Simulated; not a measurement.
Crystal: GaNi.

```
Ga Ni
1.0
     2.88600    0.00000    0.00000
     0.00000    2.88600    0.00000
     0.00000    0.00000    2.88600
Ga Ni
1 1
Direct
  0.00000 0.00000 0.00000
  0.50000 0.50000 0.50000
```

Base run:

| Item | Value |
| --- | --- |
| Program | unnamed code |
| Functional | PBE |
| Potentials or basis | built-in PAW |
| Cutoff | 420 eV (not typed: the program's choice for these potentials) |
| k mesh | 8 × 8 × 8 |
| Occupations | fermi-dirac, width 0.05 eV |
| Spin | collinear spin, ferromagnetic start |
| Starting moments | [0.0, 0.5] μB |
| Fixed moment | 0.5 μB |

Its results: pressure 6.9 GPa; site moments Ga +0.05; Ni +0.39 μB.

Question: After a change of settings the same cell gave: pressure 8.9 GPa; site moments Ga +0.09; Ni +0.59 μB. Which change was it?
A. fixed moment from 0.5 μB to 0.8 μB; moments at the start from [0.0, 0.5] to [0.0, 0.8]
B. fixed moment from 0.5 μB to 0.2 μB; moments at the start from [0.0, 0.5] to [0.0, 0.2]
C. fixed moment from 0.5 μB to 1.2 μB; moments at the start from [0.0, 0.5] to [0.0, 1.2]
D. fixed moment from 0.5 μB to 1.5 μB; moments at the start from [0.0, 0.5] to [0.0, 1.5]

Answer: A.

Caveats: the total moment is fixed, so each spin has its own Fermi level; the thresholds are loose for stress.

Timing: 7 timed runs behind this (PBE single point; inputs of 2 atoms) needed 1.1 to 1.4 s of wall time each (median 1.2 s), on 2 threads of Arm Neoverse V2. Launch command: `dft run input.yaml --threads 2 --pin off --max-ram 5632MiB --backend cpu --events-out ev --progress --plain --runs-dir out`. The hosts were shared, so the times are rough. The program was a development build.
